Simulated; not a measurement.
A 4-atom cell of BaO (P6_3/mmc) from a materials database: a single-point calculation (LC-ωPBE). The geometry is the r2SCAN minimum.

```yaml
crystal:
  lattice:
    - [3.7867567961, 0.0, 0.0]
    - [-1.893378398, 3.2794275834, 0.0]
    - [0.0, 0.0, 6.6167311945]
  atoms:
    - { symbol: Ba, position: [0.3333333333, 0.6666666667, 0.25] }
    - { symbol: Ba, position: [0.6666666667, 0.3333333333, 0.75] }
    - { symbol: O, position: [0.0, 0.0, 0.5] }
    - { symbol: O, position: [0.0, 0.0, 0.0] }
kpoints:
  mp_grid: { grid: [6, 6, 4] }
hamiltonian:
  xc: lc_wpbe
scf:
  occupations: { method: fixed }
  n_extra_bands: 5
output:
  forces: true
  stress: true
  eigenvalues: true
```

In the abridged output below, numbers in square brackets stand for lines, or ends of lines, that were taken out.
```
Functional definition: LC-wPBE
  parameter omega = 0.4/bohr
  exchange = pbe_x_sr(omega) + exact_x_lr(omega)
  correlation = pbe_c
Crystal: 4 atoms, lattice volume = 82.169 Å³
Basis set: ecut = 420 eV, 1607 PW (Γ)
Bands: 21, of which v1, the nominal top of the filled ones, is band 16 counted from 1 (15 counted from 0)
Symmetry: 24 space group operations
Space group: P63/mmc (ITA 194)
k-points: 21 of 144
Exchange kernel: α = 0.0000 at short range, 1.0000 at long range (ω = 0.7559 Å⁻¹), several ranges, Wigner–Seitz truncation, v(0) = 17706.7573 eV·Å³, q-mesh 6×6×4
hybrid outer 1: dexx = +1.776e-1 eV, tail = 4.46e-4 eV
hybrid outer 2: dexx = +4.101e-5 eV, tail = 6.50e-7 eV, Δε = 6.02e-3 eV
hybrid outer 3: dexx = +1.165e-8 eV, tail = 7.08e-9 eV, Δε = 1.67e-4 eV, ΔF = 1.16e-18 eV/Å
Free energy (F): -13036.189201 eV
[1]
--- Stress (GPa, compression-positive) ---
       -0.555777       0.000000       0.000000
        0.000000      -0.555777       0.000000
        0.000000       0.000000      -0.460301
  P = ⅓ Tr σ = -0.5240 GPa (-5.240 kbar)
--- Band table (eV; the first three rows and the last of 21) ---
[2]
```

The rows of the band table are 0: (0, 0, 0) = Γ, 1: (0, 0, 1/4), 2: (0, 0, -1/2) = A, 20: (1/3, 1/3, -1/2) = H.

**Question.** What stood in the gaps? They hold the Fermi energy and the band table.

**Answer.**
```
[1]
Fermi energy:    5.105255 eV
[2]
  k-point 0: bands = […, 2.4920, 3.9320, 3.9320, 3.9777, 3.9777, 5.1053, 14.8673, 15.7737, 16.1319, 17.3864, …]
  k-point 1: bands = […, 2.8099, 3.9264, 3.9264, 3.9585, 3.9585, 4.6273, 15.3543, 15.8662, 16.4375, 17.6771, …]
  k-point 2: bands = […, 3.6444, 3.6444, 3.9300, 3.9300, 3.9300, 3.9300, 15.9367, 15.9367, 17.5718, 17.5718, …]
  k-point 20: bands = […, 2.7646, 2.7646, 4.0750, 4.0750, 5.0283, 5.0283, 16.6586, 16.6586, 17.5513, 17.5513, …]
```
Only the leading digits can be foreseen; the rest is this run's record.

LC-ωPBE gives an indirect gap of 9.05 eV, from Γ to M; the least direct gap is 9.10 eV at M. Edges are sought over the mesh and the listed points. The mean pressure is -0.5 GPa (compression positive), so LC-ωPBE would shrink the cell's volume. The stress of a hybrid is loosely converged here.

Command: `dft run input.yaml --threads 2 --pin off --max-ram 2211MiB --backend cpu --events-out ev --progress --plain --runs-dir out`. Wall time 52 s on 2 threads of Arm Neoverse V2, on a shared host; peak host memory 1.8 GiB.

The values are computed, spin-unpolarised, and not measurements.

The runs are scalar-relativistic, without spin-orbit coupling.

The meshes of the hybrids are coarse, so their gaps aren't converged to the digits shown.
